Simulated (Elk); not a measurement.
# NaCl under changes of volume

One of the cells (21.813 Å³/atom); the others are scaled copies at fixed shape and fractional positions:

```
Cl Na
1.0
     0.00000    2.79406    2.79406
     2.79406    0.00000    2.79406
     2.79406    2.79406    0.00000
Cl Na
1 1
Direct
  0.50000 0.50000 0.50000
  0.00000 0.00000 0.00000
```

The cell is a database's computed one.

```yaml
Program: Elk 11.2.3 (patched build)
Functional: LDA
Potentials_or_basis: APW+lo converged
rgkmax: 10
k_mesh: 8 × 8 × 8
Occupations: fermi-dirac, width 0.05 eV
Spin: no spin polarisation
```

| volume (Å³/atom) | energy over the lowest point (meV/atom) | gap on the mesh (eV) |
| --- | --- | --- |
| 20.504 | 0.00 | 5.05 |
| 20.940 | 1.32 | 4.96 |
| 21.376 | 4.24 | 4.88 |
| 21.813 | 8.58 | 4.80 |
| 22.249 | 14.17 | 4.72 |
| 22.685 | 20.87 | 4.65 |
| 23.121 | ? | ? |

What does the run at 23.121 Å³/atom give?

Energy over the lowest point 28.55 meV/atom; gap on the mesh 4.58 eV.

Worked out: A Birch-Murnaghan fit of order 3 (a polynomial in V^(-2/3)) to the other rows has its minimum at 20.39 Å³/atom, just outside them, with B0 = V·E''(V) = 32 GPa and B' = 4.6. It gives 28.55 meV/atom at 23.121 Å³/atom, against the run's 28.55. A straight line through the other rows of the gap, of slope -3.96 eV per unit of ln V (its deformation potential), extrapolates to 4.57 eV, against the run's 4.58.

Energies are extrapolated to zero smearing.

Run times: 7 timed runs behind this (LDA equation of state; inputs of 2 atoms) took 27 to 30 s of wall time each (median 29 s), on 4 threads of Arm Neoverse V1. Launch command: `OMP_NUM_THREADS=4 elk`. The hosts were shared with other jobs.
